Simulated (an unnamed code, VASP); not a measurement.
One calculation of CdI2, two programs

```
I Cd
1.0
     4.24400    0.00000    0.00000
    -2.12200    3.67541    0.00000
     0.00000    0.00000    6.85900
I Cd
2 1
Direct
  0.66390 0.31417 0.75474
  0.33785 0.66536 0.24795
  0.00202 0.98668 0.99374
```

Change from the starting cell: atoms moved at random, drawn with an rms of 0.05 Å.

Alike in both runs: task single point; functional PBE; k mesh 7 × 7 × 4; occupations fermi-dirac, width 0.05 eV; no spin polarisation.

|  | VASP | unnamed code |
| --- | --- | --- |
| version | VASP 6.6.1 | unnamed code |
| potentials or method | VASP PAW PBE potentials, release 64 (I, Cd) | unnamed-code PAW |
| plane-wave cutoff (eV) | 520 | 420 |
| valence electrons in the cell | 26 | 54 |

|  | VASP | unnamed code | unnamed code less VASP |
| --- | --- | --- | --- |
| gap on the k mesh at the Fermi level (eV) | 2.43 | 2.44 | +0.008 |
| least direct gap on the mesh (eV) | 2.61 | 2.63 | +0.012 |
| pressure (GPa) | 2.3 | 2.2 | -0.13 |
| largest component of the traceless stress (GPa) | 0.20 | 0.19 | -0.005 |
| rms of the force components (eV/Å) | 0.165 | 0.157 | -0.0083 |

Atom by atom the forces differ by 0.011 eV/Å (rms over components). With one functional, cell and mesh, what is left measures potentials, basis and numerics. The two sets of potentials don't hold the same shells in valence.

Caveats: spin-orbit coupling is left out, which moves the levels of the heavy elements; an odd mesh through Γ misses points on the zone boundary, where band edges often lie (VASP); odd divisions of the mesh miss points on the zone boundary, where band edges often lie, so the gap on the mesh can be too wide (unnamed code).

Time and hardware:

|  | VASP | unnamed code |
| --- | --- | --- |
| wall time | not given | 22 s |
| run on | 1 core | 2 threads |
| processor | Intel Xeon 6975P-C (Granite Rapids) | Arm Neoverse V1 |
| launch command | `mpirun -np 1 vasp_std > vasp.out` | `dft run input.yaml --threads 2 --pin off --max-ram 5120MiB --backend cpu --events-out ev --progress --plain --runs-dir out` |

Each run was timed once on a host shared with other jobs, which can slow it. A run may also have computed things that aren't shown. The unnamed code was a development build.
